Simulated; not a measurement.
# How far is PAW off for NbPd3?

```yaml
crystal:
  lattice:
    - [-1.93500, 1.93500, 3.98000]
    - [1.93500, -1.93500, 3.98000]
    - [1.93500, 1.93500, -3.98000]
  atoms:
    - { symbol: Nb, position: [0.00000, 0.00000, 0.00000] }
    - { symbol: Pd, position: [0.75000, 0.25000, 0.50000] }
    - { symbol: Pd, position: [0.25000, 0.75000, 0.50000] }
    - { symbol: Pd, position: [0.50000, 0.50000, 0.00000] }
```

Atoms are numbered in the order listed.

The geometry is COD entry 1522416, unchecked; take it as a test cell.

Spin polarisation is left out, and whether a magnetic state lies lower isn't shown here.

Levels of theory: DFT, LDA, PAW with the program's default frozen-core files, scalar-relativistic; DFT, LDA, all-electron PAW with datasets made for the crystal, scalar-relativistic; DFT, LDA, all-electron LAPW, scalar-relativistic.

For PAW: a Γ-centred 15×15×15 k mesh, Fermi–Dirac smearing of 0.03 eV, cutoff 420 eV, no spin polarisation; the PAW files were made with PBE, and the program remakes their frozen cores for this functional. The crystal-made all-electron datasets (AE datasets) take a cutoff of 260 eV at this cell. LAPW targets a basis error of 0.5 meV/atom. The runs share mesh, smearing and spin set-up. Plane-wave (PAW) pressures include the program's estimate of the Pulay term.

Stress and pressure are positive in compression.

No spin–orbit coupling: at heavy atoms the gradients can be off by tens of per cent for that reason.

In a metal, gradients converge slowly with the k mesh: the values move by tens of per cent from one mesh to another, at times in sign, so only the comparison on one mesh counts.

Levels count from the Fermi level.

```json
{"quantity": "pressure (GPa)", "PAW": "-4.41", "AE datasets": "-4.41", "LAPW": "-4.41"}
{"quantity": "stress xx (GPa)", "PAW": "-4.34", "AE datasets": "-4.33", "LAPW": "-4.33"}
{"quantity": "stress zz (GPa)", "PAW": "-4.57", "AE datasets": "-4.56", "LAPW": "-4.56"}
{"quantity": "highest filled level at X (eV)", "PAW": "-1.123", "AE datasets": "-1.124", "LAPW": "-1.124"}
{"quantity": "lowest empty level at X (eV)", "PAW": "0.430", "AE datasets": "0.426", "LAPW": "0.426"}
{"quantity": "highest filled level at Γ (eV)", "PAW": "-0.348", "AE datasets": "-0.349", "LAPW": "-0.349"}
{"quantity": "lowest empty level at Γ (eV)", "PAW": "0.630", "AE datasets": "0.629", "LAPW": "0.629"}
{"quantity": "largest principal field gradient Vzz at Nb1 (10²¹ V/m²)", "PAW": "?", "AE datasets": "-2.24", "LAPW": "–"}
{"quantity": "largest principal field gradient Vzz at Pd2 (10²¹ V/m²)", "PAW": "1.59", "AE datasets": "1.56", "LAPW": "–"}
{"quantity": "largest principal field gradient Vzz at Pd4 (10²¹ V/m²)", "PAW": "-11.50", "AE datasets": "-11.55", "LAPW": "–"}
```

Q: Fill in "PAW" for the row "largest principal field gradient Vzz at Nb1 (10²¹ V/m²)".

A: -2.19.

Run times: 3 timed runs behind this (inputs of 4 atoms) needed 76 s to 11 min of wall time each, on one thread of Arm Neoverse V1. Launch command: `dft run input.yaml --threads 1 --pin off --max-ram 4096MiB --backend cpu --events-out ev --progress --plain --runs-dir out`. The hosts were shared, so the times are rough. The program was a development build.
